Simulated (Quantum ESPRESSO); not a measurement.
## EuS: equation of state with PBEsol

EuS:

```
CELL_PARAMETERS angstrom
0.00000 2.97850 2.97850
2.97850 0.00000 2.97850
2.97850 2.97850 0.00000
ATOMIC_POSITIONS crystal
Eu 0.00000 0.00000 0.00000
S 0.50000 0.50000 0.50000
```

```json
{"Program": "Quantum ESPRESSO 7.5", "Task": "equation of state", "Functional": "PBEsol", "Potentials or basis": "SSSP 1.3 efficiency PBE", "Cutoff": "748 eV", "Density cutoff": "5987 eV", "k mesh": "8 × 8 × 8", "Occupations": "fermi-dirac, width 0.05 eV", "Spin": "collinear spin, ferromagnetic start", "Starting moments": "[7.0, 0.0] μB", "Mixing beta": "0.3", "Most SCF iterations": "120", "SCF threshold": "4e-10 Ry"}
```

- Equilibrium volume: 23.30 Å³/atom (rough: see the caveat)
- Bulk modulus: 64 GPa (rough)

Energy against volume, from the lowest point:
```
volume (Å³/atom)  energy (meV/atom)
          24.838               0.00
          25.367              13.23
          25.895              29.37
          26.424              48.10
          26.952              69.11
          27.481              92.13
          28.009             116.90
```

All runs of the series together: 19 min on 2 threads of Intel(R) Xeon(R) Platinum 8375C CPU @ 2.90GHz (Ice Lake), on a shared host.

Caveat: the potentials were made for another functional, which shifts forces and pressure; the minimum lies near or beyond the end of the volumes run; without U or exact exchange the f levels are misplaced, which can close gaps and shift moments and volumes. The state reached can hang on the start; a lower one may exist.
